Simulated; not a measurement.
Runs of the program on NbCo2. Symmetry: Fd-3m, No. 227, cubic system. Conventional cell: a = 6.774 Å, b = 6.774 Å, c = 6.774 Å, α = 90.00°, β = 90.00°, γ = 90.00°. Around Nb (site symmetry -43m) lie 12 Co at 2.81 Å and 4 Nb at 2.93 Å. Co (site symmetry -3m) is surrounded by 6 Co at 2.39 Å.

```csv
spin,k mesh,gap on the mesh (eV),pressure (GPa),moment (μB)
"collinear, ferrimagnetic start",7 × 7 × 7,none,-12.8,0.95
"non-collinear, random start",5 × 5 × 5,none,-12.4,1.74
off,7 × 7 × 7,none,(a),-
"collinear, ferromagnetic start",7 × 7 × 7,none,-12.8,0.95
"collinear, random start",7 × 7 × 7,none,-12.8,0.95
```

Alike in all rows: task single point; level PBEsol; potentials or basis built-in PAW; cell as given; cutoff (eV) 420; smearing fermi-dirac 0.05 eV.

Q: Fill in the values left out.

A: (a) -13.1.

Caveats: the PAW data sets come from PBE, with cores solved anew for the run's functional, which leaves a small shift of forces and pressure; the starting moments weren't kept (some runs).

A k mesh can miss the band edges, and the runs leave out spin-orbit coupling on Nb.

A gap of «none» marks a metal or a gap under the smearing width.

Cost: 5 timed runs behind this (PBEsol single point; inputs of 6 atoms) needed 2.1 to 89 s of wall time each (median 24 s), on 2 threads of Intel Xeon 6975P-C (Granite Rapids). The hosts were shared, so the times are rough. The program was a development build.
